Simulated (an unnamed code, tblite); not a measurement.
## A script for ZrSe3 (GFN2-xTB)

These are simulated results from tblite 0.8.0, not measurements. The cell began as a measured structure and was relaxed with r2SCAN+rVV10 in plane waves (unnamed code). All runs are without spin polarisation.

The symmetry is P2_1/m (No. 11, monoclinic); conventional cell a = 5.457 Å, b = 3.764 Å, c = 9.480 Å, β = 97.6°, 24.12 Å³ an atom. Zr has 8 Se at 2.73–2.90 Å; Se has 4 Zr at 2.73–2.90 Å; Se has 1 Se at 2.35 Å and 2 Zr at 2.74 Å; Se has 1 Se at 2.35 Å and 2 Zr at 2.76 Å.

tblite solves periodic systems at the zone centre alone, so the script builds a cluster of 2×3×1 conventional cells (48 atoms), which folds in a coarse mesh of k points.

The script, run.py:

```python
import json
from ase import Atoms
from ase.build import make_supercell
from ase.units import Bohr, GPa, Hartree
from tblite.interface import Calculator

atoms = Atoms(['Zr', 'Zr', 'Se', 'Se', 'Se', 'Se', 'Se', 'Se'],
              cell=[[5.45674, 0.0, -0.00482], [0.0, 3.76375, -0.0], [-1.248061, -0.0, 9.397326]],
              scaled_positions=[[0.285563, 0.25, 0.656298], [0.714437, 0.75, 0.343702], [0.763085, 0.25, 0.554752], [0.236915, 0.75, 0.445248], [0.45641, 0.25, 0.173431], [0.54359, 0.75, 0.826569], [0.884971, 0.25, 0.167759], [0.115029, 0.75, 0.832241]],
              pbc=True)
cluster = make_supercell(atoms, [[2, 0, 0], [0, 3, 0], [0, 0, 1]])
calc = Calculator('GFN2-xTB', cluster.numbers, cluster.positions / Bohr, lattice=cluster.cell[:] / Bohr, periodic=cluster.pbc)
calc.set('temperature', 0.02 / Hartree)
calc.set('max-iter', 150)
res = calc.singlepoint()
levels = res.get('orbital-energies') * Hartree
nv = round(res.get('orbital-occupations').sum() / 2)
cells = len(cluster) // len(atoms)
out = {'energy_per_cell': res.get('energy') * Hartree / cells, 'homo': levels[nv - 1], 'lumo': levels[nv],
       'stress': (-res.get('virial') * Hartree / cluster.get_volume() / GPa).tolist(), 'charges': res.get('charges')[:len(atoms)].tolist(), 'electrons': 2 * nv / cells}
json.dump(out, open('results.json', 'w'))
for key, value in out.items():
    print(key, value)
```

Command: `python run.py`.

What it printed:

```
------------------------------------------------------------
  cycle        total energy    energy error   density error
------------------------------------------------------------
      1     -135.3047273075  -1.3565708E+02   6.6154521E-01
      2     -136.2485410193  -9.4381371E-01   3.1837250E-01
      3     -135.9849585212   2.6358250E-01   3.0296004E-01
      4     -136.6254940430  -6.4053552E-01   1.9327978E-01
      5     -135.8086311586   8.1686288E-01   1.8883279E-01
      6     -136.6593085916  -8.5067743E-01   5.4899254E-02
      7     -136.6692379691  -9.9293775E-03   3.3783743E-02
      8     -136.6876449495  -1.8406980E-02   1.5309731E-02
      9     -136.6903083768  -2.6634273E-03   1.1567551E-02
     10     -136.6910083787  -7.0000191E-04   9.8261510E-03
     11     -136.6895448418   1.4635369E-03   1.1267486E-02
     12     -136.6902410309  -6.9618903E-04   9.2726903E-03
     13     -136.6872318779   3.0091530E-03   1.4537773E-02
     14     -136.6888479612  -1.6160833E-03   1.1195339E-02
     15     -136.6901997595  -1.3517984E-03   8.1348940E-03
     16     -136.6911604605  -9.6070096E-04   4.7864769E-03
     17     -136.6914978560  -3.3739552E-04   2.1704899E-03
     18     -136.6915671283  -6.9272289E-05   9.7364195E-04
     19     -136.6915796665  -1.2538165E-05   5.4874608E-04
     20     -136.6915836118  -3.9453377E-06   3.0395652E-04
     21     -136.6915802755   3.3362800E-06   5.0211520E-04
     22     -136.6915847609  -4.4853615E-06   1.7357209E-04
     23     -136.6915853192  -5.5832186E-07   6.3881726E-05
     24     -136.6915852683   5.0945346E-08   6.7484682E-05
     25     -136.6915853415  -7.3252295E-08   2.0897367E-05
     26     -136.6915853307   1.0857548E-08   2.8357901E-05
     27     -136.6915853439  -1.3236559E-08   1.2866589E-05
------------------------------------------------------------

energy_per_cell -619.927915845917
homo -10.752230852813826
lumo -10.201400322187705
stress [[10.207732814118776, -7.95034847176481e-05, 0.5124782033703527], [-7.95034847175329e-05, 4.487784445325881, 2.8796848503040497e-05], [0.5124782033703525, 2.879684850267705e-05, -1.133520395180497]]
charges [1.0119121524440697, 1.0119105046888663, -0.7628425441850063, -0.7628450570554594, -0.13698182960494554, -0.13699775892470678, -0.11208133469707768, -0.11206408795797468]
electrons 44.0
```

The cycle table is in hartree for the whole cluster, and the lines after it are in eV (the energy for one cell). The printed stress is in GPa and positive in compression, and the pressure is its mean diagonal.

GFN2-xTB gives a gap of 0.55 eV. On the same cell, plane-wave PBE (unnamed code, 6×8×4 k points and the special points) gives a gap of 0.39 eV and r2SCAN a gap of 0.66 eV; on shared hosts these took about 64 and 130 core-seconds on the 8-atom cell. Semilocal gaps usually lie below measured ones. xTB was fitted to molecules, so gaps, charges and pressures of solids can be far off, and the gap also depends on the size of the cluster.

The same script was run on cells scaled at fixed shape and fractional coordinates:

```
volume (Å³/atom)  energy (meV/atom)  pressure (GPa, positive in compression)  gap (eV)
           21.23              173.0                                    16.31      0.51
           22.67               60.3                                     9.21      0.53
           24.12                0.0                                     4.52      0.55
           25.57              -26.1                                     1.52      0.56
           27.02              -31.1                                    -0.39      0.56
```

A Birch-Murnaghan fit puts the minimum at 26.71 Å³/atom, 10.7 % above the given cell, with a bulk modulus of 29.5 GPa at fixed shape.

xTB was fitted mostly to molecules, and a small cluster samples few k points, so gaps, pressures and kinks along a curve can be far from a solid's.

Spin-orbit coupling is left out.
